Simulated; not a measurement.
System: ErSi2Ni (parent space group No. 63, strained and rattled), 8 atoms in the cell.

All numbers below come from PBE, plane waves, PAW datasets (generated hard set) in a development build.

Cutoff 700 eV; k-mesh 3×3×1 Γ-centred; Fermi–Dirac smearing of 0.15 eV; no spin polarisation; no spin–orbit coupling.

```
Er Ni Si
1.0
     0.00668    0.06795    3.81440
    -3.97060    0.01831   -0.00670
     2.02363   -8.40575   -0.13925
Er Ni Si
2 2 4
Direct
  0.49453 0.97035 0.60805
  0.00411 0.19670 0.03841
  0.50427 0.77433 0.18903
  0.99837 0.37910 0.47557
  0.48885 0.62486 0.90647
  0.00156 0.53761 0.73532
  0.48414 0.36229 0.32081
  0.00184 0.83607 0.33941
```

Forces on the other atoms:

| atom | Fx (eV/Å) | Fy (eV/Å) | Fz (eV/Å) |
| --- | --- | --- | --- |
| Er2 | 0.113 | 0.097 | -0.350 |
| Ni3 | -0.529 | 1.034 | -0.368 |
| Ni4 | -1.128 | 0.378 | -0.113 |
| Si5 | 0.078 | -0.130 | 0.809 |
| Si6 | -0.139 | -1.040 | -0.677 |
| Si7 | 0.932 | -0.595 | 0.343 |

Question: What forces (eV/Å) act on Si8 and Er1, and what is the pressure?

Answer: Si8: (0.634, 0.728, 0.090); Er1: (0.038, -0.471, 0.266). The pressure is 5.09 GPa.

The stress includes the program's correction for the finite plane-wave basis.

The k-mesh is coarse, so these values belong to this mesh and can lie far from the converged ones. The open f shell is treated without spin here, so this is a model state and not the ground state.
